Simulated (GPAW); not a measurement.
Set up this calculation in GPAW 26.7.0, as an ASE script.

| Item | Value |
| --- | --- |
| Task | single point |
| Functional | PBE |
| Potentials or basis | GPAW PAW data sets (gpaw-data 1.2.1) |
| Cutoff | 600 eV |
| Basis | pw |
| k mesh | 8 × 8 × 8 |
| Occupations | fermi-dirac, width 0.05 eV |
| Spin | no spin polarisation |
| Maxiter | 150 |

Crystal: YS.

```
Y S
1.0
     0.00000    2.74365    2.74365
     2.74365    0.00000    2.74365
     2.74365    2.74365    0.00000
Y S
1 1
Cartesian
  2.7437 2.7437 2.7437
  0.0000 0.0000 0.0000
```

One way to write it, as run:

run.py

```python
from ase import Atoms
from ase.dft.bandgap import bandgap
from ase.io import write
from ase.units import GPa
from gpaw import GPAW, PW

atoms = Atoms(['Y', 'S'],
              cell=[[0.0, 2.74365, 2.74365],
                    [2.74365, 0.0, 2.74365],
                    [2.74365, 2.74365, 0.0]],
              scaled_positions=[[0.5, 0.5, 0.5],
                                [0.0, 0.0, 0.0]],
              pbc=True)

calc = GPAW(mode=PW(600),
            xc='PBE',
            kpts={'size': (8, 8, 8), 'gamma': True},
            occupations={'name': 'fermi-dirac', 'width': 0.05},
            nbands=19,
            convergence={'density': 1e-05, 'energy': 1e-05},
            maxiter=150,
            txt='gpaw.txt')
atoms.calc = calc
energy = atoms.get_potential_energy()
forces = atoms.get_forces()
stress = atoms.get_stress()
calc.write('gs.gpw')
write('result.traj', atoms)
print(f'Energy: {energy:.6f} eV')
print('Forces (eV/A):')
print(forces.round(4))
print('Stress (GPa):', (stress / GPa).round(3))
print('Fermi level:', round(calc.get_fermi_level(), 4), 'eV')
print(f'Gap: {bandgap(calc)[0]:.4f} eV, direct: {bandgap(calc, direct=True)[0]:.4f} eV')
```

Potentials or basis: GPAW PAW data sets (gpaw-data 1.2.1), pw.

Launch:

```bash
$ OMP_NUM_THREADS=1 python run.py
```

It gave:

```yaml
Pressure: 2.0 GPa
Band_gap_on_the_k_mesh: none (metal or under the smearing width)
```

It took 18 s on 1 thread of Arm Neoverse V1, with other jobs on the host, peak memory 0.16 GiB.
